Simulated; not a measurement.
## Where the states of Ca$_{3}$SnO lie

```cif
data_structure
_symmetry_space_group_name_H-M 'Pm-3m'
_symmetry_Int_Tables_number 221
_cell_length_a 4.8340
_cell_length_b 4.8340
_cell_length_c 4.8340
_cell_angle_alpha 90.000
_cell_angle_beta 90.000
_cell_angle_gamma 90.000
_cell_volume 112.96
loop_
_atom_site_label
_atom_site_type_symbol
_atom_site_symmetry_multiplicity
_atom_site_Wyckoff_symbol
_atom_site_fract_x
_atom_site_fract_y
_atom_site_fract_z
_atom_site_occupancy
Ca1 Ca 3 c 0.00000 0.50000 0.50000 1
Sn1 Sn 1 a 0.00000 0.00000 0.00000 1
O1 O 1 b 0.50000 0.50000 0.50000 1
```

The runs use the primitive cell with vectors (4.834, 0.000, 0.000), (0.000, 4.834, 0.000), (0.000, 0.000, 4.834) Å, to which the k mesh refers.

The cell is COD entry 1525461, as deposited and not checked against the literature; nothing was relaxed.

No spin–orbit coupling, which matters for the heavy atoms here.

Level of theory: DFT, PBE, all-electron LAPW, scalar-relativistic.

Settings: a Γ-centred 5×5×5 k mesh, Fermi–Dirac smearing of 0.02 eV, basis error target 1 meV/atom, no spin polarisation.

States per eV and cell, averaged over 0.6 eV, from -7.6 to 3.0 eV, with energies (bin centres) from the Fermi level; empty bins are left out. 

```csv
E (eV),total
-7.4,0.88
-6.8,2.45
-5.0,4.88
-4.4,5.12
-3.2,0.06
-2.6,1.84
-2.0,2.78
-1.4,3.35
-0.8,1.89
-0.2,0.09
0.4,0.37
1.0,2.72
1.6,6.11
2.2,7.39
2.8,2.65
```

Timing: the run behind this (5 atoms in its input) took 17 s of wall time on 2 threads (processor not recorded). The program was a development build.
